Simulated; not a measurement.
## Response of LiHg to small distortions

```
CELL_PARAMETERS angstrom
3.28700 0.00000 0.00000
0.00000 3.28700 0.00000
0.00000 0.00000 3.28700
ATOMIC_POSITIONS crystal
Li 0.00000 0.00000 0.00000
Hg 0.50000 0.50000 0.50000
```

Atoms are numbered in the order listed.

The cell is COD entry 9008816, as deposited and not checked against the literature; nothing was relaxed.

Spin–orbit coupling is left out, though it moves levels of the heavy atoms by tenths of an eV or more.

Computed with an electronic-structure code, DFT, PBE, all-electron PAW with datasets made for the crystal, scalar-relativistic.

The runs use a Γ-centred 12×12×12 k mesh, Fermi–Dirac smearing of 0.05 eV, cutoff 260 eV (chosen by the program for this cell), no spin polarisation.

The unchanged cell is at 1.67 GPa.

In a metal, stresses and small energies carry noise from the k mesh.

x, y and z are the Cartesian axes of the cell as listed; fractional coordinates follow a strain, and an engineering shear is twice the off-diagonal strain component.

**Question.** One change gave: energy change under 1 meV/atom; stress change (xx, yy, zz, yz, xz, xy) 0.01, 0.01, 0.02, 0.00, 0.00, -0.50 GPa, compression positive. Which change was it?
A. atom 1 (Li) moved by (0.0173, 0.0173, 0.0173) Å
B. equal xy, yz and zx engineering shear strains of -1.5 %
C. xy engineering shear strain of +1.5 %

**Answer.** C. For equal xy, yz and zx engineering shear strains of -1.5 %: energy change +1 meV/atom; stress change (xx, yy, zz, yz, xz, xy) 0.04, 0.04, 0.04, 0.52, 0.52, 0.52 GPa, compression positive. For atom 1 (Li) moved by (0.0173, 0.0173, 0.0173) Å: energy change under 1 meV/atom; stress change (xx, yy, zz, yz, xz, xy) 0.01, 0.01, 0.01, 0.01, 0.01, 0.01 GPa, compression positive; change of the force on Li1 (-0.030, -0.030, -0.030) eV/Å.

**Question.** What force constant does this one finite step give for Li1 along its displacement (all its periodic images move with it)?

**Answer.** k = −ΔF·u/|u|² = 1.73 eV/Å², so the force pulls the atom back.

Run times: 4 timed runs behind this (inputs of 2 atoms) needed 7.2 to 17 s of wall time each, on one thread of AMD EPYC 9R14 (Zen 4), where recorded. Some hosts were shared with other jobs. The program was a development build.
